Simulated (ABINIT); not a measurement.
# TiC (Fm-3m) in ABINIT: a series of runs

One crystal, TiC, is run at these levels: RPBE+D3(BJ), SOGGA, RPBE; tasks: equation of state, band structure.

All numbers are computed with ABINIT 10.8.3 (patched build); they aren't measurements. Logs are shortened: lines on timing, memory, paths and dates and some standing lists are left out, and cuts for length are marked. The log counts tension as positive stress, the text compression.

## 1. Starting point

The structure is cubic, space group Fm-3m (No. 225). The conventional cell has a = 4.331 Å, b = 4.331 Å, c = 4.331 Å, α = 90.00°, β = 90.00°, γ = 90.00°. Ti (site symmetry m-3m) is surrounded by 6 C at 2.17 Å. C (site symmetry m-3m) has 6 Ti at 2.17 Å as nearest neighbours.

The cell is a database's computed one.

## 2. Equation of state, RPBE+D3(BJ)

run.py reads:

```python
import json, os
import numpy as np
from ase.eos import EquationOfState
from ase.units import GPa
from ase.calculators.mixing import SumCalculator
from dftd3.ase import DFTD3
from ase.calculators.abinit import Abinit, AbinitProfile
from ase import Atoms

atoms = Atoms(['Ti', 'C'],
              cell=[[0.0, 2.1657188437, 2.1657188437], [2.1657188437, 0.0, 2.1657188437], [2.1657188437, 2.1657188437, 0.0]],
              scaled_positions=[[0.0, 0.0, 0.0], [0.5, 0.5, 0.5]],
              pbc=True)

profile = AbinitProfile(command='abinit', pp_paths=[os.path.abspath('pseudos')])
params = dict(
    pps='pawxml', xc='PBE',
    ecut=517.0163,
    pawecutdg=1034.0327,
    kptopt=1,
    ngkpt=[11, 11, 11],
    nshiftk=1,
    shiftk=[0.0, 0.0, 0.0],
    ixc=15,
    nband=12,
    occopt=3,
    tsmear=0.05,
    nstep=100,
    tolvrs=1e-09,
    prtwf=0,
    prtden=0,
)

cell0 = atoms.cell.copy()
volumes, energies = [], []
for i, x in enumerate([0.94, 0.96, 0.98, 1.0, 1.02, 1.04, 1.06]):
    atoms.set_cell(cell0 * x ** (1 / 3), scale_atoms=True)
    atoms.calc = SumCalculator([Abinit(profile=profile, directory=f'v{i}', **params), DFTD3(method='rpbe', damping='d3bj')])
    volumes.append(atoms.get_volume() / len(atoms))
    dft, disp = atoms.calc.mixer.calcs
    energies.append((dft.get_property('free_energy', atoms) + disp.get_property('energy', atoms)) / len(atoms))
    print(f'{x:5.2f} {volumes[-1]:10.5f} A^3/atom {energies[-1]:14.6f} eV/atom', flush=True)
    json.dump(dict(volumes=volumes, energies=energies), open('results.json', 'w'))
v0, e0, b0 = EquationOfState(volumes, energies, eos='vinet').fit()
print(f'V0 {v0:.4f} A^3/atom  E0 {e0:.6f} eV/atom  B0 {b0 / GPa:.2f} GPa')
```

Potentials or basis: JTH PAW PBE v2.0.

On the command line:

```bash
> python run.py
```

The log of the run:

```text
0.94    9.54848 A^3/atom    -878.505930 eV/atom
 0.96    9.75164 A^3/atom    -878.475891 eV/atom
 0.98    9.95479 A^3/atom    -878.439569 eV/atom
 1.00   10.15795 A^3/atom    -878.397663 eV/atom
 1.02   10.36111 A^3/atom    -878.350722 eV/atom
 1.04   10.56427 A^3/atom    -878.299579 eV/atom
 1.06   10.76743 A^3/atom    -878.244817 eV/atom
V0 8.9413 A^3/atom  E0 -878.548006 eV/atom  B0 369.71 GPa
```

abinit.in:

```text
ecut 517.0163 eV
ixc 15
kptopt 1
natom 2
nband 12
ngkpt
11 11 11
nshiftk 1
nsppol 1
nstep 100
occopt 3
pawecutdg 1034.0327 eV
prtden 0
prtwf 0
shiftk
0.0 0.0 0.0
tolvrs 1e-09
tsmear 0.05 eV
#Definition of the unit cell
acell
1.00000000000000 1.00000000000000 1.00000000000000 Angstrom
rprim
0.00000000000000 2.20819470279794 2.20819470279794
2.20819470279794 0.00000000000000 2.20819470279794
2.20819470279794 2.20819470279794 0.00000000000000
chkprim 0 # Allow non-primitive cells
#Definition of the atom types
ntypat 2
znucl 6 22
#Enumerate different atomic species
typat
 2 1
pseudos "./pseudos/C.GGA_PBE-JTH.xml,
./pseudos/Ti.GGA_PBE-JTH.xml"
#Definition of the atoms
xcart
0.00000000000000 0.00000000000000 0.00000000000000
4.17288322081197 4.17288322081197 4.17288322081197
chkexit 1 # abinit.exit file in the running directory terminates after the current SCF
```

abinit.abo:

```text
.Version 10.8.3 of ABINIT
 Symmetries : space group Fm -3 m (#225); Bravais cF (face-center cubic)
================================================================================
 Values of the parameters that define the memory need of the present run
     intxc =       0    ionmov =       0      iscf =      17    lmnmax =      18
     lnmax =       6     mgfft =      24  mpssoang =       3    mqgrid =    3001
     natom =       2  nloc_mem =       2    nspden =       1   nspinor =       1
    nsppol =       1      nsym =      48    n1xccc =       1    ntypat =       2
    occopt =       3   xclevel =       2
       mpw =         584          nfft =       13824          nkpt =          56
 PAW method is used; the additional fine FFT grid is defined by:
   mgfftf=        36    nfftf =     46656
================================================================================
================================================================================

--------------------------------------------------------------------------------
------------- Echo of variables that govern the present computation ------------
--------------------------------------------------------------------------------
 -outvars: echo values of preprocessed input variables --------
            acell      1.8897261259E+00  1.8897261259E+00  1.8897261259E+00 Bohr
              amu      1.20110000E+01  4.78800000E+01
          chkexit           1
          chkprim           0
             ecut      1.89999986E+01 Hartree
                       outvar_i_n : Printing only first  50 k-points.
              ixc          15
                       outvar_i_n : Printing only first  50 k-points.
         kptrlatt       11    0    0      0   11    0      0    0   11
          kptrlen      6.49148285E+01
            natom           2
            nband          12
            ngfft          24      24      24
          ngfftdg          36      36      36
             nkpt          56
            nstep         100
             nsym          48
           ntypat           2
                       prtocc : prtvol=0, do not print more k-points.
           occopt           3
        pawecutdg      3.80000008E+01 Hartree
         pawxcdev           0
           prtden           0
            prtwf           0
            rprim      0.0000000000E+00  2.2081947028E+00  2.2081947028E+00
                       2.2081947028E+00  0.0000000000E+00  2.2081947028E+00
                       2.2081947028E+00  2.2081947028E+00  0.0000000000E+00
          spgroup         225
           tolvrs      1.00000000E-09
           tsmear      1.83746611E-03 Hartree
            typat      2  1
           useylm           1
                       outvars : Printing only first  50 k-points.
           xangst      0.0000000000E+00  0.0000000000E+00  0.0000000000E+00
                       2.2081947028E+00  2.2081947028E+00  2.2081947028E+00
            xcart      0.0000000000E+00  0.0000000000E+00  0.0000000000E+00
                       4.1728832210E+00  4.1728832210E+00  4.1728832210E+00
             xred      0.0000000000E+00  0.0000000000E+00  0.0000000000E+00
                       5.0000000000E-01  5.0000000000E-01  5.0000000000E-01
            znucl        6.00000   22.00000

================================================================================

 chkinp: Checking input parameters for consistency.

================================================================================
== DATASET  1 ==================================================================

--- !DatasetInfo
iteration_state: {dtset: 1, }
dimensions: {natom: 2, nkpt: 56, mband: 12, nsppol: 1, nspinor: 1, nspden: 1, mpw: 584, }
cutoff_energies: {ecut:  19.0, pawecutdg:  38.0, }
electrons: {nelect:   1.60000000E+01, charge:   0.00000000E+00, occopt:   3.00000000E+00, tsmear:   1.83746611E-03, }
meta: {optdriver: 0, ionmov: 0, optcell: 0, iscf: 17, paral_kgb: 0, }
...

 Exchange-correlation functional for the present dataset will be:
  GGA: RPBE functional - ixc=15
[... 91 lines left out ...]
cartesian_forces: # hartree/bohr
- [ -0.00000000E+00,  -0.00000000E+00,  -0.00000000E+00, ]
- [ -0.00000000E+00,  -0.00000000E+00,  -0.00000000E+00, ]
force_length_stats: {min:   0.00000000E+00, max:   0.00000000E+00, mean:   0.00000000E+00, }
...

 Integrated electronic density in atomic spheres:
 ------------------------------------------------
 Atom  Sphere_radius  Integrated_density
    1        2.30803         10.23173291
    2        1.50737          2.37785644

================================================================================

 ----iterations are completed or convergence reached----

 Mean square residual over all n,k,spin=   26.828E-08; max=  13.849E-05
 reduced coordinates (array xred) for    2 atoms
       0.000000000000      0.000000000000      0.000000000000
       0.500000000000      0.500000000000      0.500000000000
 rms dE/dt=  0.0000E+00; max dE/dt=  0.0000E+00; dE/dt below (all hartree)
    1       0.000000000000      0.000000000000      0.000000000000
    2       0.000000000000      0.000000000000      0.000000000000

 cartesian coordinates (angstrom) at end:
    1      0.00000000000000     0.00000000000000     0.00000000000000
    2      2.20819470279794     2.20819470279794     2.20819470279794

 cartesian forces (hartree/bohr) at end:
    1     -0.00000000000000    -0.00000000000000    -0.00000000000000
    2     -0.00000000000000    -0.00000000000000    -0.00000000000000
 frms,max,avg= 0.0000000E+00 0.0000000E+00   0.000E+00  0.000E+00  0.000E+00 h/b

 cartesian forces (eV/Angstrom) at end:
    1     -0.00000000000000    -0.00000000000000    -0.00000000000000
    2     -0.00000000000000    -0.00000000000000    -0.00000000000000
 frms,max,avg= 0.0000000E+00 0.0000000E+00   0.000E+00  0.000E+00  0.000E+00 e/A
 length scales=  1.889726125908  1.889726125908  1.889726125908 bohr
              =  1.000000000000  1.000000000000  1.000000000000 angstroms
 Fermi (or HOMO) energy (hartree) =   0.31281   Average Vxc (hartree)=  -0.44021
 Eigenvalues (hartree) for nkpt=  56  k points:
 kpt#   1, nband= 12, wtk=  0.00075, kpt=  0.0000  0.0000  0.0000 (reduced coord)
  -1.77949   -0.89694   -0.89694   -0.89694   -0.13762    0.33585    0.33585    0.33585
   0.36904    0.36904    0.36934    0.36934
      occupation numbers for kpt#   1
   2.00000    2.00000    2.00000    2.00000    2.00000    0.00001    0.00001    0.00001
   0.00000    0.00000    0.00000    0.00000
 prteigrs : prtvol=0 or 1, do not print more k-points.

--- !EnergyTerms
iteration_state     : {dtset: 1, }
comment             : Components of total free energy in Hartree
kinetic             :  1.09113149060812E+01
hartree             :  1.11916964276037E+01
xc                  : -5.40687677640750E+00
Ewald energy        : -5.02166154921198E+01
psp_core            :  3.28861968166433E+00
local_psp           : -3.48121455554097E+01
PAW spherical_terms :  6.50655500501683E-01
internal            : -6.43933513080861E+01
'-kT*entropy'       : -9.07982053178572E-05
total_energy        : -6.43934421062914E+01
total_energy_eV     : -1.75223482486251E+03
...

--- !EnergyTermsDC
iteration_state     : {dtset: 1, }
comment             : '"Double-counting" decomposition of free energy'
band_energy         : -7.79287466225950E+00
Ewald energy        : -5.02166154921198E+01
psp_core            :  3.28861968166433E+00
xc_dc               : -1.07555327998111E+01
PAW spherical_terms :  1.08305144328154E+00
internal            : -6.43933518292446E+01
'-kT*entropy'       : -9.07982053178572E-05
total_energy_dc     : -6.43934426274499E+01
total_energy_dc_eV  : -1.75223483904396E+03
...

--- !EnergyTermsWithPAWCore
iteration_state     : {dtset: 1, }
comment             : 'Components of total free energy, including PAW core contributions'
Total energy        : -8.92179528959635E+02
Total energy DC     : -8.92179529480794E+02
Total energy (eV)   : -2.42774417632780E+04
Total energy DC (eV): -2.42774417774595E+04
...

 Cartesian components of stress tensor (hartree/bohr^3)
  sigma(1 1)=  2.83154640E-04  sigma(3 2)=  0.00000000E+00
  sigma(2 2)=  2.83154640E-04  sigma(3 1)=  0.00000000E+00
  sigma(3 3)=  2.83154640E-04  sigma(2 1)=  0.00000000E+00

-Cartesian components of stress tensor (GPa)         [Pressure= -8.3307E+00 GPa]
- sigma(1 1)=  8.33069711E+00  sigma(3 2)=  0.00000000E+00
- sigma(2 2)=  8.33069711E+00  sigma(3 1)=  0.00000000E+00
- sigma(3 3)=  8.33069711E+00  sigma(2 1)=  0.00000000E+00

== END DATASET(S) ==============================================================
================================================================================

 -outvars: echo values of variables after computation  --------
            acell      1.8897261259E+00  1.8897261259E+00  1.8897261259E+00 Bohr
           etotal     -6.4393442627E+01
            fcart     -0.0000000000E+00 -0.0000000000E+00 -0.0000000000E+00
                      -0.0000000000E+00 -0.0000000000E+00 -0.0000000000E+00
            rprim      0.0000000000E+00  2.2081947028E+00  2.2081947028E+00
                       2.2081947028E+00  0.0000000000E+00  2.2081947028E+00
                       2.2081947028E+00  2.2081947028E+00  0.0000000000E+00
           strten      2.8315463950E-04  2.8315463950E-04  2.8315463950E-04
                       0.0000000000E+00  0.0000000000E+00  0.0000000000E+00
           xangst      0.0000000000E+00  0.0000000000E+00  0.0000000000E+00
                       2.2081947028E+00  2.2081947028E+00  2.2081947028E+00
             xred      0.0000000000E+00  0.0000000000E+00  0.0000000000E+00
                       5.0000000000E-01  5.0000000000E-01  5.0000000000E-01
 Calculation completed.
```

Wall time 1.9 min (1 thread of Arm Neoverse V1, shared host); peak memory 0.11 GiB.

Results:

```yaml
Equilibrium_volume: "8.95 Å³/atom (rough: see the caveat)"
Bulk_modulus: 375 GPa (rough)
```

Energy against volume, from the lowest point:
```csv
volume (Å³/atom),energy (meV/atom)
9.548,0.00
9.752,30.04
9.955,66.36
10.158,108.27
10.361,155.21
10.564,206.35
10.767,261.11
```

Caveat: pressures at fixed basis lie under the slope of the energies; the minimum lies near or beyond the end of the volumes run; the log and the count of SCF iterations are those of the last ABINIT call alone; the PAW data sets were made with another functional, which shifts forces and pressure a little.

## 3. Band structure, SOGGA

run.abi reads:

```
# Datasets: ground state, then fixed potential
ndtset 2

# Pseudopotentials
pp_dirpath "./"
pseudos "Ti.GGA_PBE-JTH.xml, C.GGA_PBE-JTH.xml"

# Structure
acell 3*1.0
rprim
     0.0000000000     4.0926154775     4.0926154775
     4.0926154775     0.0000000000     4.0926154775
     4.0926154775     4.0926154775     0.0000000000
ntypat 2
znucl 22 6
natom 2
typat 1 2
xred
     0.0000000000     0.0000000000     0.0000000000
     0.5000000000     0.5000000000     0.5000000000

# Plane-wave basis
ecut 19.0
pawecutdg 38.0

# Exchange and correlation
ixc -150130

# Bands and occupations
occopt 3
tsmear 0.00183747

# SCF cycle
nstep 100

# Output
iomode 3
prtwf 0
prteig 0
prtebands 0
enunit 1
prtden1 1

# Dataset 1
kptopt1 1
ngkpt1 11 11 11
nshiftk1 1
shiftk1 0.0 0.0 0.0
nband1 12
tolvrs1 1.0e-9

# Dataset 2: bands along G-X-W-K-G-L-U-W-L-K
iscf2 -2
getden2 1
nband2 18
nbdbuf2 4
tolwfr2 1.0e-11
kptopt2 -9
ndivsm2 5
prteig2 1
prtvol2 -3
kptbounds2
     0.0000000000     0.0000000000     0.0000000000
     0.5000000000     0.0000000000     0.5000000000
     0.5000000000     0.2500000000     0.7500000000
     0.3750000000     0.3750000000     0.7500000000
     0.0000000000     0.0000000000     0.0000000000
     0.5000000000     0.5000000000     0.5000000000
     0.6250000000     0.2500000000     0.6250000000
     0.5000000000     0.2500000000     0.7500000000
     0.5000000000     0.5000000000     0.5000000000
     0.3750000000     0.3750000000     0.7500000000
```

Potentials or basis: JTH PAW PBE v2.0.

On the command line:

```bash
> abinit run.abi > log 2>&1
```

run.abo:

```text
.Version 10.8.3 of ABINIT
 DATASET    1 : space group Fm -3 m (#225); Bravais cF (face-center cubic)
================================================================================
 Values of the parameters that define the memory need for DATASET  1.
     intxc =       0    ionmov =       0      iscf =      17    lmnmax =      18
     lnmax =       6     mgfft =      24  mpssoang =       3    mqgrid =    3001
     natom =       2  nloc_mem =       2    nspden =       1   nspinor =       1
    nsppol =       1      nsym =      48    n1xccc =       1    ntypat =       2
    occopt =       3   xclevel =       2
       mpw =         556          nfft =       13824          nkpt =          56
 PAW method is used; the additional fine FFT grid is defined by:
   mgfftf=        36    nfftf =     46656
================================================================================
================================================================================

 DATASET    2 : space group Fm -3 m (#225); Bravais cF (face-center cubic)
[... 1323 lines left out ...]
  10.36113   12.09434   12.79391   14.42308   14.53284   21.50763   22.90758   23.41320
  28.74655   30.60901

== END DATASET(S) ==============================================================
================================================================================

 -outvars: echo values of variables after computation  --------
            acell      1.0000000000E+00  1.0000000000E+00  1.0000000000E+00 Bohr
           etotal1    -6.4329713885E+01
            fcart1    -0.0000000000E+00 -0.0000000000E+00 -0.0000000000E+00
                      -0.0000000000E+00 -0.0000000000E+00 -0.0000000000E+00
            rprim      0.0000000000E+00  4.0926154775E+00  4.0926154775E+00
                       4.0926154775E+00  0.0000000000E+00  4.0926154775E+00
                       4.0926154775E+00  4.0926154775E+00  0.0000000000E+00
           strten1     2.6217265325E-04  2.6217265325E-04  2.6217265325E-04
                       0.0000000000E+00  0.0000000000E+00  0.0000000000E+00
           xangst      0.0000000000E+00  0.0000000000E+00  0.0000000000E+00
                       2.1657188422E+00  2.1657188422E+00  2.1657188422E+00
             xred      0.0000000000E+00  0.0000000000E+00  0.0000000000E+00
                       5.0000000000E-01  5.0000000000E-01  5.0000000000E-01
 Calculation completed.
```

Wall time 37 s (1 thread of Arm Neoverse V1, shared host); peak memory 0.11 GiB.

What came out:

```
Free energy                                           : -1750.5007 eV
Pressure                                              : -7.7 GPa
Band gap on the k mesh                                : none (metal or under the smearing width)
Valence electrons inside the program's atomic spheres : Ti 10.37; C 2.40
```

Levels at the corners of the path, in eV from the Fermi level:
```
point  band 6  band 7  band 8  band 9  band 10  band 11
    Γ    0.61    0.61    0.61    1.66     1.66     1.66
    X   -3.53   -1.77   -0.08   -0.08     2.73     3.52
    W   -3.26   -3.26   -2.77    2.76     2.76     3.52
    K   -3.59   -3.46   -1.76    1.40     3.13     3.83
    Γ    0.61    0.61    0.61    1.66     1.66     1.66
    L   -5.99   -2.95   -2.95    2.91     2.91     4.10
    U   -3.59   -3.46   -1.76    1.40     3.13     3.83
    W   -3.26   -3.26   -2.77    2.76     2.76     3.52
    L   -5.99   -2.95   -2.95    2.91     2.91     4.10
    K   -3.59   -3.46   -1.76    1.40     3.13     3.83
```

Caveat: the PAW data sets were made with another functional, which shifts forces and pressure a little.

[end of part 1 of 2]
